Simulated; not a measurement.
Bulk crystal (LiRhO2) after relaxation:

```xyz
4
Lattice="1.5393 0.8887 4.7229 -1.5393 0.8887 4.7229 0.0000 -1.7774 4.7229" Properties=species:S:1:pos:R:3 pbc="T T T"
Li    0.0000    0.0000    7.0843
Rh    0.0000    0.0000    0.0000
O     0.0000    0.0000    3.6500
O     0.0000    0.0000   10.5187
```

Miller indices refer to the conventional cell of R-3m (No. 166), a = 3.079 Å, b = 3.079 Å, c = 14.169 Å, α = 90.00°, β = 90.00°, γ = 120.00°. The bulk's gap is 1.34 eV.

All numbers below come from DFT PBE, scalar-relativistic, plane waves, PAW. Cutoff 420 eV, Gaussian smearing of 0.05 eV, no spin polarisation. A dipole correction acts along the normal.

This cut of an insulator is polar or leaves open shells, so the slab is metallic here; real surfaces compensate by reconstruction or adsorbates. On relaxing, some neighbouring planes pass each other, so their spacing turns negative.

A relaxed slab with low-index faces, about a nanometre thick, has these properties:

For this slab, the surface energy (mean of both faces) is 4.37 J/m² and the gap of the slab on the mesh is none (metal or semimetal). The work function is 5.35 eV (top), 6.76 eV (bottom) and the dipole of the slab along +c, per cell is 0.06 e·Å.

Q: Which low-index plane was cut, and which atoms end it?

A: The (001) plane, with Rh in the top plane and O in the bottom one as cut, before relaxation. The planes from bottom to top: O, Li, O, Rh, O, Li, O, Rh, O, Li, O, Rh.

Spin polarisation was left out, and a magnetic state may lie lower.

Wall-clock times, where recorded: PBE single point (2 runs, 4 to 12 atoms), 8.7 to 20 s each; PBE cell relaxation (4 atoms), 18 s; PBE relaxation (12 atoms), 4.2 min. They ran on one thread (processor not recorded). This isn't a like-for-like benchmark. The program was a development build.
